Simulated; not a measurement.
Level of theory: DFT PBE, scalar-relativistic, plane waves, PAW. Settings: cutoff 420 eV, Γ-centred meshes spaced at most about 0.3 Å⁻¹, and about 0.25 Å⁻¹ or finer for metals (2π included), Gaussian smearing. No spin polarisation.

Formation energies are uncorrected and refer to the elements' standard structures at the same level.

All energies are static (0 K, no zero-point motion). Spin–orbit coupling, which can matter for Sb, is left out.

Other known phases may be missing.

Formation energies in the Ga–Sb system:

```csv
phase,lowest cell reached from,ΔE_f (eV/atom)
Ga,the element,-0.001
Sb,the element,-0.002
Ga2Sb,random cell with space group Ama2,0.086
GaSb,a cell as deposited in COD,-0.166
Ga2Sb3,Mg3P2 type (Pn-3m),0.215
GaSb2,HfB2 type (P6/mmm),0.128
GaSb3,anti-Na3As type (P6_3/mmc),0.143
```

The lowest database cells of Ga (-0.001) and Sb (-0.002) lie slightly below the reference, hence the non-zero entries.

Question: Which phases lie on the convex hull?

Answer: GaSb and the elements.

Question: Into what does GaSb2 decompose, and with what gain?

Answer: Into 33.3 % Sb + 66.7 % GaSb by atoms, gaining 239 meV/atom.

Question: Into what does Ga2Sb3 decompose, and with what gain?

Answer: Into 20.0 % Sb + 80.0 % GaSb by atoms, gaining 0.35 eV/atom.

Some candidate types were left out of the draw beforehand, so a known form may be missing.
